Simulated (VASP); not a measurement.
A calculation with VASP 6.6.1 of InCu2 (native input, structure from a POSCAR):

Contents of INCAR:

```
ALGO     = Normal         # electronic algorithm
EDIFF    = 1E-7           # SCF threshold, eV
ENCUT    = 520            # plane-wave cutoff, eV
GGA      = CA             # functional
ISIF     = 2              # what is computed and relaxed
ISMEAR   = 0              # smearing method
LASPH    = T              # aspherical terms in the spheres
LCHARG   = F              # write CHGCAR
LREAL    = F              # projectors in reciprocal space
LWAVE    = F              # write WAVECAR
NELM     = 60             # most SCF steps
PREC     = Accurate       # precision mode
SIGMA    = 0.1            # smearing width, eV
```

File KPOINTS:

```
k-points
0
Gamma
  7 7 5
```

The input POSCAR:

```
InCu2
4.2943
    1.000000000000      0.000000000000      0.000000000000
   -0.500000000000      0.866025403791      0.000000000000
    0.000000000000      0.000000000000      1.218545513821
In Cu
2 4
Direct
    0.6666666667      0.3333333333      0.2500000000
    0.3333333333      0.6666666667      0.7500000000
    0.0000000000      0.0000000000      0.5000000000
    0.0000000000      0.0000000000      0.0000000000
    0.6666666667      0.3333333333      0.7500000000
    0.3333333333      0.6666666667      0.2500000000
```

Potentials or basis: VASP PAW LDA potentials, release 54 (In_d, Cu).

Command:

```bash
$ cat potpaw_LDA.54/In_d/POTCAR potpaw_LDA.54/Cu/POTCAR > POTCAR
$ mpirun -np 1 vasp_std > vasp.out
```

Problem. Write the same calculation in another form: ASE script, structure by space group and Wyckoff sites.

Solution. As run:

The input run.py:

```python
from ase.calculators.vasp import Vasp
from ase.dft.bandgap import bandgap
from ase.spacegroup import crystal

atoms = crystal(
    ['In', 'Cu', 'Cu'],
    basis=[[0.6666666667, 0.3333333333, 0.25], [0.0, 0.0, 0.5], [0.6666666667, 0.3333333333, 0.75]],
    spacegroup=194,
    setting=1,
    cellpar=[4.2943, 4.2943, 5.2328, 90.0, 90.0, 120.0],
    primitive_cell=True,
)
calc = Vasp(
    directory='calc',
    xc='lda',
    pp='LDA',
    setups='recommended',
    pp_version='54',
    prec='Accurate',
    encut=520,
    ediff=1e-07,
    ismear=0,
    sigma=0.1,
    lreal=False,
    lasph=True,
    nelm=100,
    algo='Fast',
    isif=2,
    lwave=False,
    lcharg=False,
    kpts=[7, 7, 5],
    gamma=True,
)
atoms.calc = calc

print('energy (eV):', atoms.get_potential_energy())
print('free energy (eV):', atoms.get_potential_energy(force_consistent=True))
print('forces (eV/A):')
print(atoms.get_forces())
print('stress (eV/A^3, Voigt):', atoms.get_stress())
print('Fermi level (eV):', calc.get_fermi_level())
gap, top, bottom = bandgap(calc)
print('band gap (eV):', gap, 'from (spin, k, band)', top, 'to', bottom)
```

Potentials or basis: VASP PAW LDA potentials, release 54 (In_d, Cu).

Launch:

```sh
$ python run.py
```

Both were run:

|  | native input, structure from a POSCAR | ASE script, structure by space group and Wyckoff sites |
| --- | --- | --- |
| Pressure | 2.4 GPa | 2.4 GPa |
| Band gap on the k mesh | none (metal or under the smearing width) | none (metal or under the smearing width) |

Keys that steer only the numerical path or the files written may differ.

Timing: of two timed runs behind this (LDA single point; inputs of 6 atoms), the shorter took 3.7 min of wall time and the longer 5.3 min, on one MPI rank of AMD EPYC 7571. The hosts were shared with other jobs, which can slow a run.
